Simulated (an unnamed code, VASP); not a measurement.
# Sn24O47F (F_O) in two plane-wave programs

Aim: how closely do two programs agree when they are given the same cell, functional and k mesh? The cell is taken from a series of runs on this material, whose earlier steps may have relaxed, scaled, displaced or heated it; both programs get it as it stands.

Main program and level: unnamed code; plane waves, with VASP 6.6.1 beside it; r2SCAN.

**1. Starting point**

The cell holds 72 atoms: 24 Sn, 47 O and 1 F. Cell: a = 9.516 Å, b = 9.516 Å, c = 9.602 Å, α = 90.0°, β = 90.0°, γ = 90.0°. It derives from SnO2 (SnO2 (P4_2/mnm)). Nearest the centre at fractional (0.403, 0.597, 0.500): F72 at 0.03 Å, Sn22 at 2.19 Å, Sn24 at 2.19 Å, Sn9 at 2.20 Å, O52 at 2.58 Å, O32 at 2.88 Å, O36 at 2.88 Å, O46 at 2.88 Å.

As a file:

```cif
data_structure
_symmetry_space_group_name_H-M 'P 1'
_symmetry_Int_Tables_number 1
_cell_length_a 9.5155
_cell_length_b 9.5155
_cell_length_c 9.6020
_cell_angle_alpha 90.000
_cell_angle_beta 90.000
_cell_angle_gamma 90.000
_cell_volume 869.42
loop_
_atom_site_label
_atom_site_type_symbol
_atom_site_fract_x
_atom_site_fract_y
_atom_site_fract_z
_atom_site_occupancy
Sn1 Sn 0.24965 0.25084 0.16674 1
Sn2 Sn 0.00297 0.99759 0.00014 1
Sn3 Sn 0.24920 0.25010 0.50018 1
Sn4 Sn 0.99728 0.00324 0.33215 1
Sn5 Sn 0.24967 0.25087 0.83368 1
Sn6 Sn 0.99733 0.00325 0.66813 1
Sn7 Sn 0.25088 0.74964 0.16744 1
Sn8 Sn 0.00001 0.50099 0.00013 1
Sn9 Sn 0.23964 0.76090 0.50015 1
Sn10 Sn 0.99977 0.50025 0.33359 1
Sn11 Sn 0.25091 0.74966 0.83286 1
Sn12 Sn 0.99975 0.50027 0.66669 1
Sn13 Sn 0.75229 0.24825 0.16553 1
Sn14 Sn 0.49955 0.00054 0.00016 1
Sn15 Sn 0.75000 0.25054 0.50013 1
Sn16 Sn 0.50030 0.00077 0.33360 1
Sn17 Sn 0.75229 0.24825 0.83475 1
Sn18 Sn 0.50026 0.00080 0.66670 1
Sn19 Sn 0.74968 0.75086 0.16659 1
Sn20 Sn 0.49846 0.50207 0.00014 1
Sn21 Sn 0.75044 0.75135 0.50009 1
Sn22 Sn 0.50817 0.49241 0.32599 1
Sn23 Sn 0.74969 0.75090 0.83354 1
Sn24 Sn 0.50813 0.49237 0.67428 1
O25 O 0.09772 0.40410 0.16721 1
O26 O 0.40219 0.09781 0.16740 1
O27 O 0.15303 0.15259 0.99994 1
O28 O 0.34707 0.34848 0.00048 1
O29 O 0.09661 0.40270 0.50018 1
O30 O 0.40198 0.09769 0.50015 1
O31 O 0.15216 0.15395 0.33301 1
O32 O 0.34767 0.35066 0.33516 1
O33 O 0.09774 0.40413 0.83310 1
O34 O 0.40222 0.09787 0.83298 1
O35 O 0.15221 0.15395 0.66687 1
O36 O 0.34778 0.35056 0.66584 1
O37 O 0.09813 0.90245 0.16883 1
O38 O 0.40405 0.59657 0.16909 1
O39 O 0.15403 0.65255 0.99987 1
O40 O 0.34806 0.84644 0.00042 1
O41 O 0.09188 0.90874 0.50013 1
O42 O 0.15500 0.65205 0.33584 1
O43 O 0.34865 0.84536 0.33642 1
O44 O 0.09819 0.90248 0.83146 1
O45 O 0.40394 0.59646 0.83119 1
O46 O 0.15508 0.65199 0.66389 1
O47 O 0.34856 0.84547 0.66443 1
O48 O 0.60024 0.40037 0.16107 1
O49 O 0.90362 0.09687 0.16504 1
O50 O 0.65406 0.15083 0.99990 1
O51 O 0.84978 0.34641 0.00037 1
O52 O 0.59516 0.40549 0.50013 1
O53 O 0.90127 0.09917 0.50015 1
O54 O 0.65162 0.15518 0.33288 1
O55 O 0.84533 0.34894 0.33338 1
O56 O 0.60024 0.40038 0.83921 1
O57 O 0.90363 0.09687 0.83523 1
O58 O 0.65151 0.15530 0.66690 1
O59 O 0.84543 0.34884 0.66739 1
O60 O 0.59648 0.90287 0.16718 1
O61 O 0.90261 0.59824 0.16730 1
O62 O 0.65200 0.65353 0.99980 1
O63 O 0.84803 0.84745 0.00034 1
O64 O 0.59791 0.90402 0.50014 1
O65 O 0.90284 0.59853 0.50010 1
O66 O 0.64992 0.65285 0.33444 1
O67 O 0.84664 0.84831 0.33340 1
O68 O 0.59649 0.90291 0.83306 1
O69 O 0.90264 0.59827 0.83290 1
O70 O 0.64983 0.65293 0.66512 1
O71 O 0.84668 0.84831 0.66728 1
F72 F 0.40098 0.59941 0.50017 1
```

**2. The unnamed code: single point, r2SCAN**

The unnamed code runs on its PAW soft_1 files.

A single point takes one fixed geometry, so differences don't come from the geometry; what else differs is listed under the comparison.

Input file input.yaml:

```yaml
crystal:
  checkpoint: "../qm1.relax.run"
  host: checkpoint
basis:
  ecutwfc: 500
  xc_grid: 2
hamiltonian:
  xc: r2scan
  pseudopotentials: { kind: paw, paw: { folder: soft_1 } }
kpoints:
  mp_grid: { grid: [2, 2, 2], shift: [0.5, 0.5, 0.5] }
scf:
  occupations: { method: fermi_dirac, width: 0.01 }
  max_iter: 60
output:
  forces: true
  eigenvalues: true
  charged_corrections: { defect_position: [0.402971, 0.597029, 0.5] }
checkpoint:
  read: "../qm1.relax.run"
  write: "../qm1.point_neutral.run"
  compress: false
  write_wavefunctions: false
  write_every: 100000
magnetization:
  spin_polarized: true
  initial_magnetization: 1
  spin_locking: { lock_magnetization: hard }
```

On the command line:

```bash
$ dft run input.yaml --threads 4 --pin off --max-ram 15073MiB --backend cpu --events-out ev --progress --plain --runs-dir out
```

Numbers of over 12 decimals in the logs are rounded to 6 here.

The log of the run:

```text
Warning: This run holds its total moment fixed (magnetization.spin_locking.lock_magnetization: hard) and mixes its density by anderson or broyden (scf.mixing.algorithm, typed or taken by auto). Slabs with a fixed moment have converged under broyden above another state at the same moment, at the default mixing steps and at smaller ones, and under scf.lower_state_search: standard, light or off a state that such a mixer [...]
checkpoint.read: neither the saved density nor the saved orbitals are used: the state is of another total charge, and does not settle where this run's electrons and spins go. The run starts from its atoms. Which states do: the manual's quickstart, A charge series.
crystal.checkpoint: the structure is that of <dir>, a `relax` run, at its step 5: its result, under r2scan at a charge of -1 e; 72 atoms read, 0 with a starting moment; this deck's charge is 0 e; no density is read with it (checkpoint.read); crystal.structure_sha256 for this input is
Engine: dft, aarch64-unknown-linux-gnu
Pseudopotentials: kind: paw
Pseudopotential: Sn, paw, valence charge 14, recommended cutoff 500 eV (meta_gga), soft_1/Sn.paw
Pseudopotential: O, paw, valence charge 6, recommended cutoff 500 eV (meta_gga), soft_1/O.paw
Pseudopotential: F, paw, valence charge 7, recommended cutoff 500 eV (meta_gga), soft_1/F.paw
Functional definition: r2SCAN
  parameter k0 = 0.174
  parameter k1 = 0.065
  parameter a1 = 4.9479
  exchange = r2scan_x(k0 = k0, k1 = k1, a1 = a1)
  correlation = r2scan_c
Crystal: 72 atoms, lattice volume = 869.415 Å³
Basis set: ecut = 500 eV, 22119 PW (Γ), exchange–correlation on 144×144×144 points (8 copies of the dense FFT grid, shifted against one another)
Bands: 385, of which v1, the nominal top of the filled ones, is band 313 counted from 1 (312 counted from 0)
Symmetry: 1 space group operations
Space group: P1 (ITA 1), of the structure as read, at distance tolerance 9.5e-5 Å
Magnetic group: BNS 1.1 (UNI 1), of the structure as read, at distance tolerance 9.5e-5 Å
k-points: 4 of 8 (time reversal used)
Non-local potential: Sn, projectors of the file, l = 0: 2, l = 1: 2, l = 2: 2, l = 3: 1
Non-local potential: O, projectors of the file, l = 0: 2, l = 1: 2, l = 2: 1
Non-local potential: F, projectors of the file, l = 0: 2, l = 1: 2, l = 2: 1
PAW form: soft (Blöchl's): semilocal exchange-correlation on the pseudo side does not see the compensation charge
PAW frozen core: Sn, regenerated for the run's functional (the file was generated under x = pbe(κ = 0.804, μ = 0.219515), c = pbe(β = 0.066725))
PAW frozen core: O, regenerated for the run's functional (the file was generated under x = pbe(κ = 0.804, μ = 0.219515), c = pbe(β = 0.066725))
PAW frozen core: F, regenerated for the run's functional (the file was generated under x = pbe(κ = 0.804, μ = 0.219515), c = pbe(β = 0.066725))
PAW one-centre angular grid: Sn, 590 points (default); XC on 160 Gauss nodes
PAW one-centre angular grid: O, 302 points (default); XC on 160 Gauss nodes
PAW one-centre angular grid: F, 302 points (default); XC on 160 Gauss nodes
Initial density: superposition of atomic densities (chi_scale 0.1, normalization cell, long waves kept (reshape's long-wave potential 0.37 eV rms))
Starting moments: Σ|m| = 1 μB on 72 of 72 sites
Initial wavefunctions: pseudopotential atomic-orbital guess
Functional: x = r2scan, c = r2scan; τ floored in thin density (d = 2e-4 eV/Å³)
SCF iter   1: F=—  HF=-172481.314154 eV  |F-HF|=—  |Δ(HF+E_count)|=         —  Δρ=6.11e-2 (↑4.78e-2 ↓6.11e-2)  dr2=1.09e2  dr2_τ=1.92e0  dr2_m=1.16e0  M=1.000 μB ∫|m|=1.049 μB  β_m=1.20  ethr=3.10e-3  ⟨swp⟩=5.0  Hψ=10993  notcnv=0  defer=396
preconditioner: auto → Resta (q_TF=auto, 2.582 Å⁻¹)  ε∞=3.2  [insulator: Δε(μ)=0.317 eV  Ē_g=21.142 eV  σ=0.010 eV  W_gap=1.00  n_scr=250 (ndim 8)  ℏωp=31.5 eV  f_vac=0.000  D(μ)=0.00/eV (n_scr^D=0)  ε∞_Penn≈3.2]
spin=Collinear: Resta preconditioning applied to the charge; magnetization (m = ρ↑ − ρ↓) channel mixes plain (no charge-response kernel on spin).
SCF iter   2: F=—  HF=-172470.260940 eV  |F-HF|=—  |Δ(HF+E_count)|=    1.11e1  Δρ=3.38e-2 (↑2.84e-2 ↓3.38e-2)  dr2=1.98e1  dr2_τ=3.43e-1  dr2_m=1.45e0  M=1.000 μB ∫|m|=1.082 μB  β_m=1.20  ethr=3.10e-3  ⟨swp⟩=3.2  Hψ=6592  notcnv=0  defer=544  κ⁻¹=1.0e0(r=1)
[...]
k-point 2 ↑: bands = [... 309 lower, 8.4398, 8.4418, 8.7542, 11.6725, 13.1542, 13.3082, 13.4064, 13.9034, ... 68 higher]
  k-point 3 ↓: bands = [... 309 lower, 8.4578, 8.4593, 8.7725, 11.7229, 13.2070, 13.3520, 13.4548, 13.9528, ... 68 higher]
```

It took 7.3 min on 4 threads of Arm Neoverse V2, shared host; peak memory 8 GiB.

**3. VASP: single point, r2SCAN**

The same cell, functional, mesh and smearing now go to VASP, with its own data sets.

Lines of VASP's logs that name or quote its potential files are left out.

Input file INCAR:

```
SYSTEM = Sn24O47F
PREC = Accurate
ENCUT = 580
EDIFF = 1E-06
NELM = 200
ISMEAR = -1
SIGMA = 0.01
LREAL = Auto
ALGO = Normal
METAGGA = R2SCAN
LASPH = .TRUE.
NBANDS = 362
ISPIN = 2
MAGMOM = 0.01 0.01 0.01 0.01 0.01 0.01 0.01 0.01 0.01 0.01 0.01 0.01 0.01 0.01 0.01 0.01 0.01 0.01 0.01 0.01 0.01 0.01 0.01 0.01 0.01 0.01 0.01 0.01 0.01 0.01 0.01 0.01 0.01 0.01 0.01 0.01 0.01 0.01 0.01 0.01 0.01 0.01 0.01 0.01 0.01 0.01 0.01 0.01 0.01 0.01 0.01 0.01 0.01 0.01 0.01 0.01 0.01 0.01 0.01 0.01 0.01 0.01 0.01 0.01 0.01 0.01 0.01 0.01 0.01 0.01 0.01 0.01
LORBIT = 11
LWAVE = .FALSE.
LCHARG = .FALSE.
ISIF = 2
ISYM = 0
NUPDOWN = 1
GGA_COMPAT = .FALSE.
LMIXTAU = .TRUE.
```

Input file POSCAR:

```
Sn24O47F
1.0
    9.5155030731      0.0000000000      0.0000000000
    0.0000000000      9.5155030731      0.0000000000
    0.0000000000      0.0000000000      9.6020443945
Sn O F
24 47 1
Direct
    0.2496489048      0.2508393769      0.1667366932
    0.0029679227      0.9975877663      0.0001384620
    0.2492021288      0.2500986213      0.5001821785
    0.9972809667      0.0032400895      0.3321542981
    0.2496678456      0.2508718769      0.8336751178
    0.9973323551      0.0032477816      0.6681268065
    0.2508836954      0.7496448795      0.1674449299
    0.0000067733      0.5009874753      0.0001343530
    0.2396407749      0.7608999009      0.5001481778
    0.9997711182      0.5002542522      0.3335862381
    0.2509078687      0.7496615174      0.8328571371
    0.9997495267      0.5002679086      0.6666856543
    0.7522860035      0.2482487034      0.1655258610
    0.4995515810      0.0005439605      0.0001563475
    0.7499999707      0.2505405425      0.5001340453
    0.5003007126      0.0007681667      0.3336020551
    0.7522921608      0.2482518825      0.8347451924
    0.5002589723      0.0007994258      0.6667037459
    0.7496838898      0.7508646839      0.1665919380
    0.4984611632      0.5020698251      0.0001397358
    0.7504382732      0.7513511282      0.5000870137
    0.5081705794      0.4924080847      0.3259859516
    0.7496917550      0.7509029796      0.8335356823
    0.5081297280      0.4923725689      0.6742818238
    0.0977221521      0.4041045983      0.1672135401
    0.4021917115      0.0978133516      0.1673952603
    0.1530344211      0.1525948378      0.9999363733
    0.3470732553      0.3484815642      0.0004807133
    0.0966083211      0.4026973253      0.5001754562
    0.4019840316      0.0976875570      0.5001538405
    0.1521563578      0.1539506560      0.3330055777
    0.3476737832      0.3506609303      0.3351560690
    0.0977410129      0.4041333603      0.8330960745
    0.4022176052      0.0978724708      0.8329801224
    0.1522132743      0.1539469982      0.6668650183
    0.3477799106      0.3505603532      0.6658441775
    0.0981286031      0.9024456949      0.1688345237
    0.4040524875      0.5965664799      0.1690924670
    0.1540342733      0.6525506424      0.9998729843
    0.3480586220      0.8464428093      0.0004183617
    0.0918783024      0.9087350670      0.5001299264
    0.1550042151      0.6520486290      0.3358358500
    0.3486522445      0.8453635756      0.3364215607
    0.0981860116      0.9024849141      0.8314559151
    0.4039445663      0.5964606194      0.8311851565
    0.1550750775      0.6519942792      0.6638869653
    0.3485618664      0.8454706778      0.6644320992
    0.6002421115      0.4003705096      0.1610659189
    0.9036195377      0.0968660271      0.1650369761
    0.6540600488      0.1508280024      0.9999019231
    0.8497797307      0.3464142169      0.0003734474
    0.5951583704      0.4054926040      0.5001263866
    0.9012730969      0.0991667358      0.5001501093
    0.6516242092      0.1551806293      0.3328805428
    0.8453315857      0.3489439480      0.3333786919
    0.6002408991      0.4003805396      0.8392088845
    0.9036281877      0.0968667889      0.8352323486
    0.6515090860      0.1553018790      0.6669026182
    0.8454293714      0.3488425909      0.6673886074
    0.5964759551      0.9028737593      0.1671792472
    0.9026097559      0.5982419823      0.1672988184
    0.6520044516      0.6535322896      0.9997984137
    0.8480265851      0.8474543012      0.0003375733
    0.5979136698      0.9040179440      0.5001397667
    0.9028431080      0.5985250391      0.5000993948
    0.6499166376      0.6528450838      0.3344380897
    0.8466360795      0.8483111256      0.3334006028
    0.5964937602      0.9029090234      0.8330599342
    0.9026429388      0.5982719653      0.8328965424
    0.6498269145      0.6529274268      0.6651182293
    0.8466840106      0.8483067821      0.6672774177
    0.4009757606      0.5994129587      0.5001655024
```

Input file KPOINTS:

```
Points of the shifted mesh
8
Reciprocal
 0.2500000000  0.2500000000  0.2500000000 1
 0.2500000000  0.2500000000  0.7500000000 1
 0.2500000000  0.7500000000  0.2500000000 1
 0.2500000000  0.7500000000  0.7500000000 1
 0.7500000000  0.2500000000  0.2500000000 1
 0.7500000000  0.2500000000  0.7500000000 1
 0.7500000000  0.7500000000  0.2500000000 1
 0.7500000000  0.7500000000  0.7500000000 1
```

Potentials, in the order of the species: Sn_d, O and F (PBE family, release 64).

On the command line:

```bash
$ export OMP_NUM_THREADS=3
$ mpirun -np 1 vasp_std
```

The log of the run:

```text
[banner, memory and clock lines left out]
running    1 mpi-ranks, on    1 nodes
[...]
Offloading initialized ...    1 GPUs detected
[...]
|                                                                             |
|               ----> ADVICE to this user running VASP <----                  |
|                                                                             |
|     You enforced a specific xc type in the INCAR file but a different       |
|     [... a line on the potential file left out ...]
|     I HOPE YOU KNOW WHAT YOU ARE DOING!                                     |
|                                                                             |

 LDA part: xc-table for (None), standard interpolation
 POSCAR, INCAR and KPOINTS ok, starting setup
[...]
entering main loop
       N       E                     dE             d eps       ncg     rms          rms(c)
DAV:   1     0.146628019370E+05    0.14663E+05   -0.25354E+05 11600   0.300E+03
DAV:   2     0.276093773234E+04   -0.11902E+05   -0.11440E+05 11584   0.959E+02
DAV:   3    -0.729173199083E+03   -0.34901E+04   -0.33135E+04 12072   0.383E+02
DAV:   4    -0.121168341100E+04   -0.48251E+03   -0.47184E+03 13380   0.149E+02
[...]
DAV:  17    -0.101252027300E+04   -0.14509E-04   -0.11350E-05 13584   0.199E-02    0.799E-03
DAV:  18    -0.101252027399E+04   -0.99025E-06   -0.12604E-05 11976   0.113E-02    0.456E-03
DAV:  19    -0.101252027314E+04    0.84613E-06   -0.21664E-06  7488   0.377E-03
   1 F= -.10125203E+04 E0= -.10125203E+04  d E =-.855122E-13  mag=     1.0000
```

OUTCAR, selected parts (step 3):

```text
  FREE ENERGIE OF THE ION-ELECTRON SYSTEM (eV)
  ---------------------------------------------------
  free  energy   TOTEN  =     -1012.5202731414 eV

  energy  without entropy=    -1012.5202731414  energy(sigma->0) =    -1012.52027314

 magnetization (x)
# of ion       s       p       d       tot
------------------------------------------
    1        0.019   0.001   0.000   0.020
    2        0.016   0.001   0.000   0.017
    3        0.019   0.001  -0.000   0.020
    4        0.017   0.001   0.000   0.018
    5        0.019   0.001  -0.000   0.020
    6        0.017   0.001   0.000   0.018
    7        0.020   0.001   0.000   0.021
    8        0.017   0.001   0.000   0.018
    9        0.023   0.002   0.000   0.025
   10        0.018   0.001   0.000   0.019
   11        0.020   0.001   0.000   0.021
   12        0.018   0.001   0.000   0.019
   13        0.016   0.001   0.000   0.017
[...]
--------------------------------------------------
tot          0.658   0.219   0.001   0.878
```

The run ends at a pressure of 3.19 GPa, with forces up to 0.079 eV/Å.

**4. Side by side**

Known differences besides the potentials themselves: VASP starts from the moments at which the unnamed code ended; VASP keeps PBE cores, the unnamed code makes them for the functional; the cutoff is 500 eV in the unnamed code and 580 eV in VASP (PREC = Accurate, projectors in real space). Total energies have different zeros and are not compared.

Both answers:

| quantity | unnamed code | VASP | difference |
| --- | --- | --- | --- |
| total moment, fixed by the input (μB) | 1.00 | 1.00 | 0.00 |

Forces on 10 of the 72 atoms, those with the largest forces and the largest differences (eV/Å; atoms numbered as in POSCAR):

| atom | unnamed code x, y, z | VASP x, y, z |
| --- | --- | --- |
| O31 | 0.070, 0.066, 0.032 | 0.052, 0.049, 0.034 |
| O35 | 0.067, 0.066, 0.029 | 0.050, 0.049, 0.030 |
| O38 | 0.033, -0.039, 0.021 | -0.002, -0.002, 0.023 |
| O42 | 0.065, 0.057, 0.054 | 0.049, 0.024, 0.050 |
| O47 | -0.058, -0.064, -0.052 | -0.025, -0.047, -0.048 |
| O48 | -0.055, 0.053, 0.031 | -0.021, 0.018, 0.007 |
| O52 | -0.077, 0.075, 0.001 | -0.054, 0.054, 0.001 |
| O56 | -0.053, 0.054, -0.031 | -0.018, 0.019, -0.006 |
| O67 | -0.067, -0.069, -0.029 | -0.049, -0.052, -0.030 |
| O71 | -0.068, -0.069, -0.033 | -0.049, -0.052, -0.034 |

The forces differ by 15 meV/Å r.m.s., which is 64.9 % of the r.m.s. force of 0.023 eV/Å (both taken over all components).

**5. What came out**

```yaml
r_m_s_force_difference_single_point_r2scan: 15 meV/Å
```

What this shows: The r.m.s. force difference is 15 meV/Å (single point, r2SCAN), beyond the 12 meV/Å picked in this series as the mark of a large difference. What causes the difference of the single point, r2SCAN pair stays open here. Such differences can come from data sets, numerical settings and the points named under the comparisons, not from the functional's error against experiment.

[Lines on the potential files, build, host, timing and source positions are cut from VASP's logs without a mark.]

[Logs are printed without paths, hosts, clocks, repeated set-up lines and the standing remarks that a program may print on its own settings, such as how far it seeks lower states.]

[Hosts, paths, dates, database ids (printed as entryN), source tags and the programs' standing remarks are cut or masked in the printed files.]

[VASP runs that did not converge can be left out without a line of their own.]
